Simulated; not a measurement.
## YCu: what symmetry allows forces and stress to be

```xyz
2
Lattice="3.5373 -0.0692 0.0692 -0.0692 3.5373 -0.0692 0.0692 -0.0692 3.5373" Properties=species:S:1:pos:R:3 pbc="T T T"
Y     0.1534   -0.1534    0.1534
Cu    1.6152    1.8529    1.6152
```

These are results of DFT PBE, scalar-relativistic, plane waves, PAW, not measurements.

Settings: cutoff 420 eV, Γ-centred mesh 12×12×12 on the computed 2-atom cell, Gaussian smearing of 0.10 eV; no spin polarisation.

This distorted cell has space group R3m, with 6 operations.

Without a calculation: in which directions can each atom feel a force?

A force must be left unchanged by every operation that keeps its atom in place, so it lies in the space that those operations leave fixed. Atoms that the group maps onto each other feel forces of one size.
```
atom site symmetry operations at the site equivalent to atom allowed force (Cartesian)
  Y1             3m                       6                   1  along (0.58, -0.58, 0.58)
 Cu2             3m                       6                   2  along (0.58, -0.58, 0.58)
```

That leaves 2 independent force components of 6, tied by 1 condition that the forces sum to zero, so 1 remains. A relaxation in this cell that keeps the symmetry moves the atoms in these directions alone.

And the stress tensor?

It must be invariant under the point group, which leaves 2 independent components: xx = yy, xx = zz, yy = zz, yz = xy. Further linear relations between components hold in this frame.

Do the computed values obey this?

Yes. Forces (eV/Å):
```
Y1  -0.717  0.717 -0.717
Cu2  0.717 -0.717  0.717
```

Stress (GPa, compression positive, xx yy zz yz xz xy): 0.93 0.93 0.93 -1.28 1.28 -1.28. The program imposes the same operations on density, forces and stress, so this confirms the analysis and is no independent test of the calculation.

The PBE single point behind this (2 atoms in its input) took 28 s of wall time on one thread (processor not recorded). Launch command: `dft run input.yaml --threads 1 --pin off --max-ram 1331MiB --backend cpu --events-out ev --progress --plain --runs-dir out`. The program was a development build.
